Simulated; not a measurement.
A 3-atom cell of WN2 (P-6m2) from a materials database (r2SCAN geometry), in the program:

```cif
data_structure
_symmetry_space_group_name_H-M 'P-6m2'
_symmetry_Int_Tables_number 187
_cell_length_a 2.9100
_cell_length_b 2.9100
_cell_length_c 3.8928
_cell_angle_alpha 90.000
_cell_angle_beta 90.000
_cell_angle_gamma 120.000
_cell_volume 28.55
loop_
_atom_site_label
_atom_site_type_symbol
_atom_site_symmetry_multiplicity
_atom_site_Wyckoff_symbol
_atom_site_fract_x
_atom_site_fract_y
_atom_site_fract_z
_atom_site_occupancy
W1 W 1 f 0.66667 0.33333 0.50000 1
N1 N 2 g 0.00000 0.00000 0.81805 1
```

G0W0@PBE with 107 empty bands, a screening cutoff of 140 eV and a 6×6×4 mesh (PAW, contour deformation) gives 1.515 eV over the mesh points, from a PBE gap of 1.278 eV; it sums over 119 bands with 109 plane waves in the screening and a wave cutoff of 420 eV. G0W0 values are finite-basis, finite-mesh values. Calculated for a static, non-magnetic cell.

(1) Estimate the gap with starting point HSE06.

(2) Estimate the gap with starting point r2SCAN.

## Answers

(1) 1.659 eV (+0.144 eV), from a Kohn-Sham gap of 1.671 eV.

(2) 1.572 eV (+0.057 eV), from a Kohn-Sham gap of 1.359 eV.

Spin-orbit coupling is left out, which matters wherever the heavy atoms make up the band edges.

Cost: 3 timed runs behind this (inputs of 3 atoms) needed 50 to 88 s of wall time each, on 2 threads of Arm Neoverse V1. Launch command: `dft run input.yaml --threads 2 --pin off --max-ram 3686MiB --backend cpu --events-out ev --progress --plain --runs-dir out`. The hosts were shared, and the program was a development build.
